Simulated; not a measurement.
**HgTe (zincblende type): how the settings move a single-point run**

Question: which choices in the input matter for HgTe (zincblende type)?

Program: an electronic-structure code. Level of theory: reference: DFT, LDA, PAW with the program's default frozen-core files, scalar-relativistic. These are calculated values, not measurements.

### 1 Starting point

The structure is cubic, space group F-43m (No. 216). The conventional cell has a = 5.271 Å, b = 5.271 Å, c = 5.271 Å, α = 90.00°, β = 90.00°, γ = 90.00°. Hg (site symmetry -43m) has 4 Te at 2.28 Å as nearest neighbours. Around Te (site symmetry -43m) lie 4 Hg at 2.28 Å.

Coordinates:

```
CELL_PARAMETERS angstrom
0.00000 2.63571 2.63571
2.63571 0.00000 2.63571
2.63571 2.63571 0.00000
ATOMIC_POSITIONS crystal
Hg 0.00000 0.00000 0.00000
Te 0.25000 0.25000 0.25000
```

### 2 Baseline

Input file input.yaml:

```yaml
crystal:
  lattice:
    - [0.0, 2.6357094688, 2.6357094688]
    - [2.6357094688, 0.0, 2.6357094688]
    - [2.6357094688, 2.6357094688, 0.0]
  atoms:
    - { symbol: Hg, position: [0.0, 0.0, 0.0] }
    - { symbol: Te, position: [0.25, 0.25, 0.25] }
kpoints:
  mp_grid: { grid: [11, 11, 11] }
scf:
  occupations: { method: fermi_dirac, width: 0.05 }
hamiltonian:
  xc: lda
  pseudopotentials: { kind: paw }
output:
  forces: true
  stress: true
  eigenvalues: true
basis:
  ecutwfc: 300
```

Run with:

```sh
$ dft run input.yaml --threads 1 --pin off --max-ram 2048MiB --backend cpu --events-out ev --progress --plain --runs-dir out
```

### 3 Changing settings: pseudopotentials.source jth, ecutwfc 14.7 Ry

input.yaml: that of step 2 with these lines changed.

```diff
@@ -14,3 +14,3 @@
   xc: lda
-  pseudopotentials: { kind: paw }
+  pseudopotentials: { kind: paw, source: jth }
 output:
@@ -20,2 +20,2 @@
 basis:
-  ecutwfc: 300
+  ecutwfc: "14.7 Ry"
```

**Question.** What will these runs give? Wanted: for each run, ending; energy change; pressure; gap; force.

As calculated:

```
                                            run     ending   energy change  pressure (GPa)  gap (eV)  force (eV/Å)  cycles    time
                                      reference  converged               -           129.3      0.00          0.00       6   2.6 s
1: pseudopotentials.source jth, ecutwfc 14.7 Ry  converged  not comparable           147.5      0.00          0.00       6  0.98 s
```

Residual by cycle in the longest SCF loop of each run; runs are numbered as in the table. The quantity is the density residual dr2, in eV.

```
cycle  reference    run 1
    1     0.0155    0.798
    2    0.00186   0.0453
    3     2.6e-4  0.00668
    4     4.8e-6   1.7e-5
    5     2.5e-7   3.6e-7
    6     1.3e-8   9.1e-9
```

What this shows: After a change of potentials the difference of the totals has no physical meaning; the pressure goes from 129.3 to 147.5 GPa. The cutoff changed too. The cutoff is under what these potentials recommend, as the log warns, so basis error is mixed in. Cost: 0.98 s against 2.6 s. Semilocal functionals close small gaps, so the missing gap need not be the real solid's. The structure is not at rest: the sound run finds 129 GPa, so these are no properties of the relaxed crystal. 

**Sources of the measured values.**

All values refer to zinc-blende HgTe, a semimetal with inverted band order.

Terahertz cyclotron resonance, measured in transmission at 40 K on epitaxial films between $\mathrm{Cd_{0.6}Hg_{0.4}Te}$ layers, gives masses of surface states, not of bulk band edges. For the bottom surface they are $0.043\,m_0$ in a partially relaxed 200 nm (013) film, $0.038\,m_0$ in a fully strained 80 nm (013) film and $0.030\,m_0$ in a fully strained 80 nm (001) film [1]. The top surface of the 200 nm film gives $0.031\,m_0$ [1]. Because the mass of a linearly dispersing state grows with the Fermi energy, differing carrier densities may explain part of this spread.

Magnetotransport and capacitance at 0.2 K on a 200 nm (013) film, strained to about 60% of full matching with CdTe, lead to an indirect bulk gap of about 3 meV, a rough estimate scaled from the gap of fully strained films [5]. This gap is a product of strain; unstrained cubic HgTe has none, since the $\Gamma_8$ states are degenerate at the zone centre.

Angle-resolved photoemission on a strained (001) film on CdTe places the conduction-band bottom about 50 meV below the Fermi level at room temperature, whereas at 40 K the band is not seen below that level [4]. The energy is therefore a band position relative to a temperature-dependent Fermi level, not a gap. The Hg $5d_{5/2}$ level has a total width of about 1 eV, which the source, supported by theory, takes as evidence of marked $p$–$d$ hybridization [4].

For the band edges at $\Gamma$, experimental values quoted from earlier work are $E(\Gamma_6)-E(\Gamma_8)=-0.29$ and $-0.30$ eV, and a spin-orbit splitting $E(\Gamma_8)-E(\Gamma_7)=0.91$ eV [2], [3]. This splitting is smaller than the value of roughly 1.1 eV that is common in band models. Warming raises $\Gamma_6$ relative to $\Gamma_8$, so the inversion weakens with temperature and a static calculation is best compared with low-temperature data.

Raman spectroscopy, also quoted from earlier work, puts the zone-centre transverse optical mode at $116\ \mathrm{cm^{-1}}$ [2], [3]. The quoted experimental elastic constants are $C_{11}=59.7$, $C_{12}=41.5$ and $C_{44}=22.6$ GPa [2], [3]; the first two lie above the commonly tabulated room-temperature values of roughly 54 and 37 GPa.

Thermopower measurements at 290 K on an n-type sintered polycrystal with $3.5\times10^{17}$ carriers per $\mathrm{cm^3}$ give $-136\ \mathrm{\mu V/K}$, against $-91\ \mathrm{\mu V/K}$ quoted for a p-type sample [2], [3]. Before annealing, the sintered disk had a density of $7.98\pm0.17\ \mathrm{g/cm^3}$, slightly below the fully dense value [2], [3]; it is not a precise test of the cell volume.

Sources

[1] "Cyclotron resonance induced photogalvanic effect in surface states of 200 nm thick strained HgTe films" (2019, arXiv:1902.02972)
[2] "Semi-metals as potential thermoelectric materials: case of HgTe" (2018, arXiv:1801.04324)
[3] "Semi-metals as potential thermoelectric materials" (2018, doi:10.1038/s41598-018-28043-3)
[4] "Topological band inversion in HgTe(001): surface and bulk signatures from photoemission" (2022, arXiv:2212.05425)
[5] "Topological surface states in thick partially relaxed HgTe film" (2018, arXiv:1811.03385)

Hardware for the timed runs behind this: one thread of Arm Neoverse V2. The hosts were shared with other jobs. The program was a development build.
